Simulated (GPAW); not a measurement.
Write an ASE script for GPAW 26.7.0 that does the following.

```yaml
Task: relaxation of cell and atoms
Functional: PBEsol
Potentials_or_basis: PAW data sets generated in the run's folder for this functional
Cutoff: 600 eV
Basis: pw
k_mesh: 12 × 12 × 12
Occupations: fermi-dirac, width 0.05 eV
Spin: no spin polarisation
Target_pressure: 2 GPa
Maxiter: 150
Optimizer: BFGS
Fmax: 0.02 eV/Å
Max_steps: 60
Target_pressure: 2 GPa
Convergence: density=1e-05 forces=0.0001
```

Crystal: Rh.

```xyz
1
Lattice="0.0000 1.8979 1.8979 1.8979 0.0000 1.8979 1.8979 1.8979 0.0000" Properties=species:S:1:pos:R:3 pbc="T T T"
Rh    0.0000    0.0000    0.0000
```

These files were run (other wordings do the same):

run.py

```python
from ase import Atoms
from ase.filters import FrechetCellFilter
from ase.io import write
from ase.optimize import BFGS
from ase.units import GPa
from gpaw import GPAW, PW, setup_paths

setup_paths.insert(0, '.')

atoms = Atoms(['Rh'],
              cell=[[0.0, 1.89785, 1.89785],
                    [1.89785, 0.0, 1.89785],
                    [1.89785, 1.89785, 0.0]],
              scaled_positions=[[0.0, 0.0, 0.0]],
              pbc=True)

calc = GPAW(mode=PW(600),
            xc='PBEsol',
            kpts={'size': (12, 12, 12), 'gamma': True},
            occupations={'name': 'fermi-dirac', 'width': 0.05},
            nbands=16,
            convergence={'density': 1e-05, 'forces': 0.0001},
            maxiter=150,
            txt='gpaw.txt')
atoms.calc = calc
opt = BFGS(FrechetCellFilter(atoms, scalar_pressure=2 * GPa), trajectory='relax.traj', logfile='-')
done = opt.run(fmax=0.02, steps=60)
calc.write('gs.gpw')
write('result.traj', atoms)
print('Converged:', done)
print('Cell:', atoms.cell.cellpar().round(4))
print('Volume:', round(atoms.get_volume(), 4))
print(atoms.get_scaled_positions().round(5))
```

Potentials or basis: PAW data sets generated in the run's folder for this functional, pw.

Run with:

```sh
$ gpaw-setup -f PBEsol Rh
$ OMP_NUM_THREADS=1 python run.py
```

It gave:

```
Relaxed volume                                         : 13.51 Å³/atom
Relaxed cell                                           : a = 2.673 Å, b = 2.673 Å, c = 2.673 Å, α = 60.00°, β = 60.00°, γ = 60.00°
Space group after relaxing (to 0.05 Å)                 : Fm-3m (No. 225)
Energy change on relaxing (the enthalpy is what falls) : +0.2 meV/atom
Ionic steps                                            : 3
Pressure after relaxing                                : 2.0 GPa
Band gap on the k mesh                                 : none (metal or under the smearing width)
```

Caveat: the real-space grid changes only in steps as the cell moves.

Run time: 16 s on 1 thread of Intel(R) Xeon(R) 6975P-C (Granite Rapids), on a shared host, peak memory 0.15 GiB.
